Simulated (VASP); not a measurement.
A run of VASP 6.6.1 is set up as follows.

File INCAR:

```
PREC = Accurate
ENCUT = 520
EDIFF = 1E-6
ISMEAR = 0
SIGMA = 0.015
LREAL = False
LASPH = True
NELM = 100
ALGO = Normal
ISIF = 2
LWAVE = False
LCHARG = False
GGA = PE
NBANDS = 27
```

Contents of KPOINTS:

```
regular mesh
0
Gamma
  8 8 7
```

File POSCAR:

```
HfSi2
1.0
    1.8360000000     -7.2850000000      0.0000000000
    1.8360000000      7.2850000000      0.0000000000
    0.0000000000      0.0000000000      3.6410000000
Hf Si
2 4
Direct
    0.1060000000      0.8940000000      0.2500000000
    0.8940000000      0.1060000000      0.7500000000
    0.7500000000      0.2500000000      0.2500000000
    0.2500000000      0.7500000000      0.7500000000
    0.4410000000      0.5590000000      0.2500000000
    0.5590000000      0.4410000000      0.7500000000
```

Potentials or basis: VASP PAW PBE potentials, release 64 (Hf_pv, Si).

Run with:

```console
$ cat potpaw_PBE.64/Hf_pv/POTCAR potpaw_PBE.64/Si/POTCAR > POTCAR
$ mpirun -np 1 vasp_std > vasp.out
```

(1) What does it give for the band gap on the k mesh?

(2) What does it give for the pressure?

Answers

(1) none (metal or under the smearing width).

(2) 1.2 GPa.

The PBE single point behind this (6 atoms in its input) took 3.8 min (wall time) on one MPI rank of Intel Xeon Platinum 8259CL (Skylake/Cascade Lake). The host was shared with other jobs.
